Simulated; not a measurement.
A calculation with the unnamed code. Plane-wave DFT: natural occupations of the f shells on orthogonalised atomic orbitals at the end of the run, rising, by spin; atoms or cell relaxed as the task says.

```
cell
1.0
    -4.8957    4.8957   -4.8957
     4.8957    4.8957    4.8957
     4.8957   -4.8957   -4.8957
Nd Y N
1 15 16
Direct
  0.2487 0.7483 0.9952
  0.0000 0.0000 0.0000
  0.5000 0.7500 0.7500
  0.7500 0.2500 0.0000
  0.2500 0.0000 0.7500
  0.5000 0.5000 0.0000
  0.0000 0.2500 0.7500
  0.7500 0.7500 0.5000
  0.5000 0.0000 0.5000
  0.7500 0.5000 0.7500
  0.0000 0.7500 0.2500
  0.2500 0.2500 0.5000
  0.0000 0.5000 0.5000
  0.7500 0.0000 0.2500
  0.5000 0.2500 0.2500
  0.2500 0.5000 0.2500
  0.2599 0.5092 0.7503
  0.9996 0.7506 0.7513
  0.5000 0.5000 0.5000
  0.7500 0.0000 0.7500
  0.2500 0.7500 0.5000
  0.5000 0.2500 0.7500
  0.0000 0.0000 0.5000
  0.7500 0.5000 0.2500
  0.5015 0.7563 0.2488
  0.7500 0.2500 0.5000
  0.0040 0.5014 0.0045
  0.2447 0.9940 0.2439
  0.0000 0.2500 0.2500
  0.7500 0.7500 0.0000
  0.4985 0.9994 0.9996
  0.2500 0.2500 0.0000
```

Starting moments (μB): Nd 3; others 0.

- cell charge: 0 e
- spin: collinear
- scf start: searched state
- lower state search: off
- functional: r2SCAN
- wave cutoff: 500 eV
- k mesh: 2, 2, 2
- k shift: 0.5, 0.5, 0.5 mesh steps
- gaussian smearing: 0.02 eV
- task: relax atoms

**Question.** How are the f shells occupied at the end?

**Answer.** 

| shell atom | shell element | shell spin | shell occupation 1 (e) | shell occupation 2 (e) | shell occupation 3 (e) | shell occupation 4 (e) | shell occupation 5 (e) | shell occupation 6 (e) | shell occupation 7 (e) |
| --- | --- | --- | --- | --- | --- | --- | --- | --- | --- |
| 1 | Nd | up | 0 | 0.07 | 0.07 | 0.07 | 0.99 | 0.99 | 0.99 |
| 1 | Nd | down | 0 | 0.01 | 0.01 | 0.01 | 0.04 | 0.04 | 0.04 |

Caveats: 4f shell without a U, which puts 4f levels too near the Fermi level; occupations loosely converged; open f or d shells may hold a state above the lowest; the supercell is small; state may not be the lowest; a known weakness of the program can leave open 4f or 5f shells on a higher state.

Timing: 5 timed runs behind this took 1.4 s to 13 min of wall time each (median 6 s), on 8 threads of Arm Neoverse V1. Among them: r2SCAN cell relaxation (2 atoms), 3.2 s; r2SCAN single point (32 atoms), 6 s; r2SCAN phonon run, 13 s; r2SCAN relaxation (32 atoms), 13 min. Launch command: `dft run input.yaml --threads 8 --pin off --max-ram 14336MiB --backend cpu --events-out ev --progress --plain --runs-dir out`. The times give a sense of scale, and aren't a controlled comparison. The hosts were shared, and the program was a development build.
